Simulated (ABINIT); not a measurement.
The system is NbC (Niobocarbide).

```
Nb C
1.0
     0.00000    2.23455    2.23455
     2.23455    0.00000    2.23455
     2.23455    2.23455    0.00000
Nb C
1 1
Cartesian
  0.0000 0.0000 0.0000
  2.2346 2.2346 2.2346
```

Base run:

```yaml
Program: ABINIT 10.8.3 (patched build)
Functional: PBE
Potentials_or_basis: JTH PAW PBE v2.0
Cutoff: 544 eV
k_mesh: 10 × 10 × 10
Occupations: fermi-dirac, width 0.05 eV
Spin: no spin polarisation
```

Its results: band gap on the k mesh none (metal or under the smearing width); pressure 2.5 GPa.

**Question.** The run is repeated on the same cell with these changes: functional from PBE to LDA; potentials or basis from JTH PAW PBE v2.0 to PseudoDojo NC SR LDA v0.4 stringent; cutoff from 544 eV to 1116 eV. What comes out?

**Answer.** Band gap on the k mesh none (metal or under the smearing width); pressure -8.7 GPa.

Wall times with 2 atoms in the input: PBE band structure, 34 s; LDA band structure, 1.7 min. They ran on one thread of Arm Neoverse V1. Launch command: `abinit run.abi > log 2>&1`. This isn't a like-for-like benchmark. The hosts were shared with other jobs, which can slow a run.
